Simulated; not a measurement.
## TiAs under changes of volume

One of the cells (17.663 Å³/atom); the others are scaled copies at fixed shape and fractional positions:

```
As Ti
1.0
     3.68019    0.00000    0.00000
    -1.84009    3.18714    0.00000
     0.00000    0.00000    6.02367
As Ti
2 2
Direct
  0.33333 0.66667 0.25000
  0.66667 0.33333 0.75000
  0.00000 0.00000 0.00000
  0.00000 0.00000 0.50000
```

The cell is a database's computed one.

| Item | Value |
| --- | --- |
| Program | unnamed code |
| Functional | PBEsol |
| Potentials or basis | built-in PAW |
| Cutoff | 420 eV (not typed: the program's choice for these potentials) |
| k mesh | 8 × 8 × 5 |
| Occupations | fermi-dirac, width 0.05 eV |
| Spin | no spin polarisation |

```csv
volume (Å³/atom),energy over the lowest point (meV/atom),pressure (GPa)
16.603,7.12,4.6
16.957,0.43,1.6
17.310,0.00,-1.1
17.663,?,?
18.017,15.42,-5.7
18.370,30.18,-7.6
18.723,48.99,-9.4
```

What does the run at 17.663 Å³/atom give?

Energy over the lowest point 5.19 meV/atom; pressure -3.5 GPa.

Worked out: A Birch-Murnaghan fit of order 3 (a polynomial in V^(-2/3)) to the other rows has its minimum at 17.16 Å³/atom with B0 = V·E''(V) = 129 GPa and B' = 4.2 at fixed shape and positions, which overstates the stiffness. It gives 5.18 meV/atom at 17.663 Å³/atom, against the run's 5.19, and -dE/dV = -3.5 GPa, against -3.5.

Energies are extrapolated to zero smearing.

Caveats: the PAW data sets come from PBE, with cores solved anew for the run's functional, which leaves a small shift of forces and pressure.

Run times: 7 timed runs behind this (PBEsol single point; inputs of 4 atoms) took 2 to 3.9 s of wall time each (median 3.4 s), on 2 threads of Intel Xeon at 2.7 GHz. Launch command: `dft run input.yaml --threads 2 --pin off --max-ram 5632MiB --backend cpu --events-out ev --progress --plain --runs-dir out`. The hosts were shared with other jobs. The program was a development build.
